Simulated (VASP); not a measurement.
# HfTe2 in VASP: notebook, part 2 of 2

VASP 6.6.1. The steps go on from the part before.

## (5) Single point, PBE+D3(BJ)

This run uses another cell than the first one.

INCAR

```
SYSTEM = HfTe2
PREC = Accurate
ENCUT = 400
EDIFF = 1E-6
ISMEAR = 0
SIGMA = 0.1
LREAL = .False.
LASPH = .True.
NELM = 120
ALGO = Normal
ISIF = 2
LWAVE = .False.
LCHARG = .False.
LDIPOL = .True.
IDIPOL = 3
DIPOL = 0.5 0.5 0.500
GGA = PE
IVDW = 12
NBANDS = 18
GGA_COMPAT = .False.
NELMDL = -8
```

KPOINTS

```
Automatic mesh
0
Gamma
  12 12 1
  0 0 0
```

POSCAR

```
HfTe2
1.0
    4.0070000000      0.0000000000      0.0000000000
   -2.0035000000      3.4701637930      0.0000000000
    0.0000000000      0.0000000000     33.1672842020
Te Hf
2 1
Direct
    0.6666666667      0.3333333333      0.4514732653
    0.3333333333      0.6666666667      0.5485267347
    0.0000000000      0.0000000000      0.5000000000
```

Potentials or basis: VASP PAW PBE potentials, release 64 (Te, Hf_pv).

Command:

```sh
cat potpaw_PBE.64/Te/POTCAR potpaw_PBE.64/Hf_pv/POTCAR > POTCAR
mpirun -np 1 vasp_std > vasp.out
```

OUTCAR:

```text
SYSTEM = HfTe2
   PREC = Accurate
   ENCUT = 400
   EDIFF = 1E-6
   ISMEAR = 0
   LREAL = .False.
   LASPH = .True.
   NELM = 120
   ISIF = 2
   GGA = PE
   IVDW = 12
   NELMDL = -8
 IVDW          = 12

 ion  position               nearest neighbor table
   1  0.667  0.333  0.451-   3 2.82   3 2.82   3 2.82
   2  0.333  0.667  0.549-   3 2.82   3 2.82   3 2.82
   3  0.000  0.000  0.500-   1 2.82   2 2.82   1 2.82   2 2.82   1 2.82   2 2.82

  LATTYP: Found a hexagonal cell.
 ALAT       =     4.0070000000
 C/A-ratio  =     8.2773357130

  Lattice vectors:

 A1 = (   4.0070000000,   0.0000000000,   0.0000000000)
 A2 = (  -2.0035000000,   3.4701637930,   0.0000000000)
 A3 = (   0.0000000000,   0.0000000000,  33.1672842020)

Analysis of symmetry for initial positions (statically):
=====================================================================
 Subroutine PRICEL returns:
 Original cell was already a primitive cell.

 Routine SETGRP: Setting up the symmetry group for a
 hexagonal supercell.

 Subroutine GETGRP returns: Found 12 space group operations
 (whereof 12 operations were pure point group operations)
 out of a pool of 24 trial point group operations.

The static configuration has the point symmetry D_3d.

Analysis of symmetry for dynamics (positions and initial velocities):
=====================================================================
 Subroutine PRICEL returns:
 Original cell was already a primitive cell.

 Routine SETGRP: Setting up the symmetry group for a
 hexagonal supercell.

 Subroutine GETGRP returns: Found 12 space group operations
 (whereof 12 operations were pure point group operations)
 out of a pool of 24 trial point group operations.

The dynamic configuration has the point symmetry D_3d.

 Subroutine INISYM returns: Found 12 space group operations
 (whereof 12 operations are pure point group operations),
 and found     1 'primitive' translations

----------------------------------------------------------------------------------------
[... 116 lines left out ...]
   AEXX    =    0.0000 exact exchange contribution
   IVDW    =    12    specifies the selected vdW correction
   LEPSILON=     F    determine dielectric tensor
   LRPA    =     F    only Hartree local field effects (RPA)
 non-spin polarized calculation
 Gauss-broadening in eV      SIGMA  =   0.10
  energy-cutoff  :      400.00
  volume of cell :      461.19
 maximum number of plane-waves:      8477
 NGX is ok and might be reduce to    28
   NGX = 13   NGY = 13   NGZ =109

 dipolmoment           0.000000      0.000000      0.000000 electrons x Angstroem

 number of electron      22.0000002 magnetization

 dipolmoment           0.000000      0.000000     -0.000000 electrons x Angstroem

 Free energy of the ion-electron system (eV)
  ---------------------------------------------------
  ext. energy  EPLUGINS =         0.00000000
  ---------------------------------------------------
  free energy    TOTEN  =       -18.47325337 eV

  energy without entropy =      -18.47034400  energy(sigma->0) =      -18.47179868

 E-fermi :  -2.6960     XC(G=0):  -2.1952

 val. band max:       -3.0607947488   @ k =   0.0833   0.0000   0.0000
 cond. band min:      -2.6601235357   @ k =   0.0000   0.0000   0.0000
 fundamental gap:      0.4006712131
 Fermi energy:        -2.6959799770

 k-point     1 :       0.0000    0.0000    0.0000
  band No.  band energies     occupation
      1     -34.3715      2.00000
      2     -34.3544      2.00000
      3     -34.3544      2.00000
      4     -15.0241      2.00000
      5     -13.6650      2.00000
      6      -7.2213      2.00000
[... 376 lines left out ...]
      5     -13.4160      2.00000
      6      -7.2770      2.00000
[... 10 lines left out ...]
     17       2.5243      0.00000
     18       3.9409      0.00000

------------------------ aborting loop because EDIFF is reached ----------------------------------------

 vacuum level on the upper side and lower side of the slab       (xc-potential included)        -0.013        -0.013

 Edisp (eV)   -0.89955

 E8    (eV) :    -0.4600

  FORCE on cell =-STRESS in cart. coord.  units (eV):
  Direction    XX          YY          ZZ          XY          YZ          ZX
  --------------------------------------------------------------------------------------
  -------------------------------------------------------------------------------------
  Total       1.44477     1.44477     4.06442    -0.00000     0.00000     0.00000
  in kB       5.01915     5.01915    14.11985    -0.00000     0.00000     0.00000
  external pressure =        8.05 kB  Pullay stress =        0.00 kB

 VOLUME and BASIS-vectors are now :
 -----------------------------------------------------------------------------
  energy-cutoff  :      400.00
  volume of cell :      461.19
      direct lattice vectors                 reciprocal lattice vectors
     4.007000000  0.000000000  0.000000000     0.249563264  0.144085418  0.000000000
    -2.003500000  3.470163793  0.000000000     0.000000000  0.288170836  0.000000000
     0.000000000  0.000000000 33.167284202     0.000000000  0.000000000  0.030150192

 POSITION                                       TOTAL-FORCE (eV/Angst)
 -----------------------------------------------------------------------------------
      2.00350      1.15672     14.97414         0.000000     -0.000000     -1.268872
     -0.00000      2.31344     18.19314         0.000000      0.000000      1.268872
      0.00000      0.00000     16.58364        -0.000000      0.000000      0.000000
 -----------------------------------------------------------------------------------
    total drift:                               -0.000000     -0.000000     -0.000000

  FREE ENERGIE OF THE ION-ELECTRON SYSTEM (eV)
  ---------------------------------------------------
  free  energy   TOTEN  =       -19.3727999377 eV

  energy  without entropy=      -19.3698905688  energy(sigma->0) =      -19.37134525

 vacuum level on the upper side and lower side of the slab         2.007         2.007
```

OSZICAR:

```text
N       E                     dE             d eps       ncg     rms          rms(c)
DAV:   1     0.897266914065E+02    0.89727E+02   -0.75808E+03   868   0.666E+02
DAV:   2    -0.100226385309E+02   -0.99749E+02   -0.97071E+02   956   0.135E+02
DAV:   3    -0.191831063981E+02   -0.91605E+01   -0.91303E+01   988   0.404E+01
[... 17 lines left out ...]
DAV:  21    -0.184732344285E+02   -0.26346E-04   -0.76307E-07   762   0.218E-03    0.546E-03
DAV:  22    -0.184732473681E+02   -0.12940E-04   -0.19614E-07   732   0.120E-03    0.158E-03
DAV:  23    -0.184732507602E+02   -0.33921E-05   -0.74632E-08   744   0.630E-04    0.727E-04
DAV:  24    -0.184732526218E+02   -0.18615E-05   -0.29654E-08   682   0.429E-04    0.519E-04
DAV:  25    -0.184732533693E+02   -0.74751E-06   -0.11727E-08   638   0.244E-04
   1 F= -.19372800E+02 E0= -.19371345E+02  d E =-.290937E-02
```

Run time: 3.6 min. Hardware: 1 thread of Intel Xeon 8481C, shared host; peak memory 0.49 GiB.

What came out:

```
Free energy                : -19.3728 eV
Largest force              : 1.269 eV/Å
Band gap on the k mesh     : 0.03 eV (least direct gap 0.58 eV)
Dispersion energy per atom : -0.300 eV
```

Forces in eV/Å, atoms in the order of the input:
```
Te   0.000  0.000 -1.269
Te   0.000  0.000  1.269
Hf   0.000  0.000  0.000
```

Caveat: semilocal functionals underestimate gaps, and a narrow one can read as zero; spin-orbit coupling is left out, which moves the levels of the heavy elements.

## (6) Overview

| cell | gap on the mesh (eV) | largest force (eV/Å) |
| --- | --- | --- |
| a = 3.903, b = 3.903, c = 33.167 Å, angles 90.0, 90.0, 120.0°, 3 atoms, atomic positions A | none | 0.03 |
| a = 3.903, b = 3.903, c = 33.167 Å, angles 90.0, 90.0, 120.0°, 3 atoms, atomic positions B | none | 0.59 |
| a = 3.903, b = 3.903, c = 33.167 Å, angles 90.0, 90.0, 120.0°, 3 atoms, atomic positions C | none | 1.12 |
| a = 4.007, b = 4.007, c = 33.167 Å, angles 90.0, 90.0, 120.0°, 3 atoms, atomic positions D | 0.03 | 1.27 |

Alike in all rows: task single point; level PBE+D3(BJ); potentials or basis VASP PAW PBE potentials, release 64 (Te, Hf_pv); no spin polarisation; k mesh 12 × 12 × 1; cutoff (eV) 400; smearing gaussian 0.1 eV.

Caveats: spin-orbit coupling is left out, which moves the levels of the heavy elements; semilocal functionals underestimate gaps, and a narrow one can read as zero (at least some runs).

Total energies depend on the potentials used, so only differences within one code and one set of settings carry meaning.

The gap in the log of VASP goes by the Fermi energy; the results here count the filled bands.